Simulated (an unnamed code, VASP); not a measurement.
## One calculation of Fe, two programs

```
Fe
1.0
     2.41782    0.00000    0.00000
    -1.20891    2.09389    0.00000
     0.00000    0.00000    3.81615
Fe
2
Direct
  0.33333 0.66667 0.25000
  0.66667 0.33333 0.75000
```

Change from the starting cell: volume scaled by 0.98, PAW files.

Alike in both runs: task electric field gradients; functional PBE; k mesh 17 × 17 × 10; occupations fermi-dirac, width 0.08 eV; no spin polarisation.

|  | VASP | unnamed code |
| --- | --- | --- |
| version | VASP 6.6.1 | unnamed code |
| potentials or method | VASP PAW PBE potentials, release 64 (Fe) | PAW with the unnamed code's default frozen-core files, scalar-relativistic |
| plane-wave cutoff (eV) | 520 | 420 |
| valence electrons in the cell | 16 | 32 |

|  | VASP | unnamed code | unnamed code less VASP |
| --- | --- | --- | --- |
| pressure (GPa) | 17.2 | 18.1 | +0.91 |
| largest component of the traceless stress (GPa) | 0.97 | 1.14 | +0.170 |
| Vzz of the field gradient on the site that differs most (V/Å²) | -8.1 | -4.0 | +4.08 |

The two sets of potentials don't hold the same shells in valence.

Caveats: so large a pressure means that the cell lies far from this level's equilibrium, or that cutoff or potentials fall short (VASP); the run has no spin polarisation. Spin polarisation is off, so any magnetic state and its effect on volume and gap are missing.

Run times:

- unnamed code: 7 s of wall time on 1 thread of an Arm Neoverse V1, started by `dft run input.yaml --threads 1 --pin off --max-ram 3072MiB --backend cpu --events-out ev --progress --plain --runs-dir out`.

Each run was timed once on a host shared with other jobs, which can slow it. A time includes anything else that the run computed. The unnamed code was a development build.
